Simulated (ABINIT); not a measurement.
Crystal: MoN2.

```
Mo N
1.0
     5.36471   -1.86900    0.00000
     5.36471    1.86900    0.00000
    -1.58576    0.00000    3.87321
Mo N
2 4
Direct
  0.61685 0.61685 0.30784
  0.38315 0.38315 0.69216
  0.58500 0.58500 0.84491
  0.41501 0.41501 0.15509
  0.83340 0.83340 0.55653
  0.16659 0.16659 0.44347
```

The cell comes from a database or a generator and needn't be the stable form of this composition.

Base run:

```yaml
Program: ABINIT 10.8.3 (patched build)
Functional: PBEsol
Potentials_or_basis: JTH PAW PBE v2.0
Cutoff: 707 eV
k_mesh: 8 × 8 × 7
Occupations: fermi-dirac, width 0.05 eV
Spin: no spin polarisation
```

Its results: band gap on the k mesh none (metal or under the smearing width); pressure -9.0 GPa; largest force 0.449 eV/Å.

**Question.** The run is repeated on the same cell with these changes: functional from PBEsol to LDA; potentials or basis from JTH PAW PBE v2.0 to JTH PAW LDA v2.0. What comes out?

**Answer.** Band gap on the k mesh none (metal or under the smearing width); pressure -14.2 GPa; largest force 0.754 eV/Å.

Caveats: the PAW data sets were made with another functional, which shifts forces and pressure a little (some runs).

Wall-clock times with 6 atoms in the input: PBEsol single point, 4 min; LDA band structure, 4.1 min. They ran on 4 MPI ranks of Arm Neoverse V1. Launch command: `mpirun --bind-to none -np 4 abinit run.abi > log 2>&1`. The times give a sense of scale, and aren't a controlled comparison. The hosts were shared with other jobs.
